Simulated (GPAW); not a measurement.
Runs of GPAW 26.7.0 on Ti3Al. The structure is cubic, space group Fm-3m (No. 225). The conventional cell has a = 6.464 Å, b = 6.464 Å, c = 6.464 Å, α = 90.00°, β = 90.00°, γ = 90.00°. Around Ti (site symmetry m-3m) lie 8 Ti at 2.80 Å. Around Ti (site symmetry -43m) lie 4 Ti at 2.80 Å and 4 Al at 2.80 Å. Al (site symmetry m-3m) has 8 Ti at 2.80 Å as nearest neighbours. The cell comes from a database or a generator and needn't be the stable form of this composition.

```tsv
task	level	potentials or basis	cell	optimizer	fmax	max steps	convergence	band path	gap on the mesh (eV)	pressure (GPa)	relaxed volume (Å³/atom)
relaxation of cell and atoms	PBEsol+D3(BJ)+ATM	PAW data sets generated in the run's folder for this functional, pw	relaxed	BFGS	0.02 eV/Å	60	density=1e-05 forces=0.0001	-	none	0.0	15.54
band structure	LDA	the program's PAW data sets (release 1.2.1) made for this functional, pw	as given	-	-	-	-	GXWKGLUWLK,UX	-	-8.9	-
relaxation of cell and atoms	PBEsol+D3(BJ)	PAW data sets generated in the run's folder for this functional, pw	relaxed	BFGS	0.02 eV/Å	60	density=1e-05 forces=0.0001	-	none	-0.1	15.41
relaxation of cell and atoms	PBEsol+D3	PAW data sets generated in the run's folder for this functional, pw	relaxed	BFGS	0.02 eV/Å	60	density=1e-05 forces=0.0001	-	none	0.0	(b)
relaxation of cell and atoms	PBEsol+D4	PAW data sets generated in the run's folder for this functional, pw	relaxed	BFGS	0.02 eV/Å	60	density=1e-05 forces=0.0001	-	none	0.0	15.95
relaxation of cell and atoms	PBEsol	PAW data sets generated in the run's folder for this functional, pw	relaxed	BFGS	0.02 eV/Å	60	density=1e-05 forces=0.0001	-	none	0.0	16.13
band structure	PBEsol	PAW data sets generated in the run's folder for this functional, pw	as given	-	-	-	-	GXWKGLUWLK,UX	-	(a)	-
```

Alike in all rows: no spin polarisation; k mesh 7 × 7 × 7; cutoff (eV) 600; smearing fermi-dirac 0.05 eV.

**Question.** Estimate the missing entries.

**Answer.** (a) -5.1; (b) 15.58.

Caveats: the real-space grid changes only in steps as the cell moves (some runs); pairwise dispersion overbinds metals, which lowers pressure and volume (some runs).

A k mesh can miss the band edges.

A gap of «none» marks a metal or a gap under the smearing width.

Not every run made on this cell is shown here.

Run times: 7 timed runs behind this (inputs of 4 atoms) needed 1.7 to 5.9 min of wall time each (median 2.9 min), on one thread of Arm Neoverse V1 or Arm Neoverse V2. Among them: LDA band structure, 1.7 min; PBEsol band structure, 1.8 min; PBEsol+D3(BJ) cell relaxation, 2.8 min; PBEsol cell relaxation, 2.9 min; PBEsol+D3 cell relaxation, 3 min; PBEsol+D4 cell relaxation, 5.9 min. Each time covers all that its run computed. The hosts were shared with other jobs.
